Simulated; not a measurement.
**Si: a jump of Na**

Level of theory: DFT LDA, scalar-relativistic, plane waves, PAW. Run with 420 eV cutoff, 2×2×2 k-mesh, shifted by half a step, Gaussian smearing of 0.02 eV, no spin polarisation.

Host crystal, relaxed:

```
CELL_PARAMETERS angstrom
0.00000 2.70097 2.70097
2.70097 0.00000 2.70097
2.70097 2.70097 0.00000
ATOMIC_POSITIONS crystal
Si 0.75000 0.75000 0.75000
Si 0.50000 0.50000 0.50000
```

In a supercell of 32 host sites with charge +1, interstitial Na hops to an equivalent place, moving 2.34 Å between the relaxed ends. Climbing-image nudged elastic band at fixed cell with images 0 (start) to 6 (end), the path measured over all atoms, converged to 0.05 eV/Å; the order of the saddle wasn't checked, and the small cell leaves errors of about a tenth of an eV.

Supercell rows in host cell vectors: 1 1 -3; -3 1 1; 1 1 1. Na was set at (0.000, 0.000, 0.000) of the host cell.

At the relaxed start Na has 4 Si at 2.48 Å, 6 Si at 2.74 Å.

Problem. How high is the barrier, and where does the atom pass?

Solution. 1.22 eV at image 3, where Na has 6 Si at 2.42 Å.

Cost: 1 run of about 13 core-minutes, on Intel Xeon Platinum 8259CL (Skylake/Cascade Lake) (shared hosts).